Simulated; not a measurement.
Runs of the program on SrTl. The structure is cubic, space group Pm-3m (No. 221). The conventional cell has a = 4.032 Å, b = 4.032 Å, c = 4.032 Å, α = 90.00°, β = 90.00°, γ = 90.00°. Tl (site symmetry m-3m) has 8 Sr at 3.49 Å as nearest neighbours. Around Sr (site symmetry m-3m) lie 8 Tl at 3.49 Å.

```tsv
level	cutoff (eV)	gap on the mesh (eV)	pressure (GPa)
BLYP	420	none	3.1
revPBE	420	none	(a)
r2SCAN	500	none	0.5
RPBE	420	none	3.0
PBEsol	420	none	(b)
LDA	420	none	-2.1
```

Alike in all rows: task band structure; potentials or basis built-in PAW; no spin polarisation; cell as given; k mesh 7 × 7 × 7; smearing fermi-dirac 0.05 eV.

Question: Estimate the missing entries.

Answer: (a) 2.6; (b) -0.5.

Caveats: spin-orbit coupling is left out, which moves the levels of the heavy elements; the PAW data sets come from PBE, with cores solved anew for the run's functional, which leaves a small shift of forces and pressure.

A k mesh can miss the band edges, and the runs leave out spin-orbit coupling on Sr, Tl.

A gap of «none» marks a metal or a gap under the smearing width.

Runs at the PBE level aren't shown here.

Wall-clock times with 2 atoms in the input: BLYP band structure, 2.9 s; PBEsol band structure, 3.2 s; LDA band structure, 3.5 s; revPBE band structure, 4.8 s; RPBE band structure, 5.3 s; r2SCAN band structure, 5.9 s. They ran on 2 threads of Intel Xeon at 2.7 GHz. Each time covers all that its run computed. The hosts were shared, and the program was a development build.
